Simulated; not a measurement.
Runs of the program on MgNi3C. It takes space group Pm-3m (No. 221, cubic). The conventional cell has a = 3.809 Å, b = 3.809 Å, c = 3.809 Å, α = 90.00°, β = 90.00°, γ = 90.00°. Ni (site symmetry 4/mmm) is surrounded by 2 C at 1.90 Å. Mg (site symmetry m-3m) has 12 Ni at 2.69 Å as nearest neighbours. Around C (site symmetry m-3m) lie 6 Ni at 1.90 Å.

```csv
spin,fixed moment (μB),pressure (GPa),moment (μB)
"collinear, ferromagnetic start",3.0,6.6,3.00
"collinear, ferromagnetic start",4.5,(a),4.50
"collinear, ferromagnetic start",6.0,26.2,6.00
"collinear, ferromagnetic start",3.8,(c),3.80
"collinear, ferromagnetic start",2.2,3.9,2.20
"collinear, program default start",0.0,(b),0.00
"collinear, ferromagnetic start",1.5,2.3,1.50
"collinear, ferromagnetic start",0.8,1.5,0.80
```

Alike in all rows: task single point; level PBE; potentials or basis built-in PAW; cell as given; k mesh 6 × 6 × 6; cutoff (eV) 420; smearing fermi-dirac 0.05 eV.

Q: Fill in the values left out.

A: (a) 15.2; (b) 1.3; (c) 10.2.

Caveats: the total moment is fixed, so each spin has its own Fermi level; the thresholds are loose for stress.

Timing: 8 timed runs behind this (PBE single point; inputs of 5 atoms) took 1.6 to 4.8 s of wall time each (median 3.2 s), on 2 threads of Arm Neoverse V2. Launch command: `dft run input.yaml --threads 2 --pin off --max-ram 5632MiB --backend cpu --events-out ev --progress --plain --runs-dir out`. The hosts were shared with other jobs. The program was a development build.
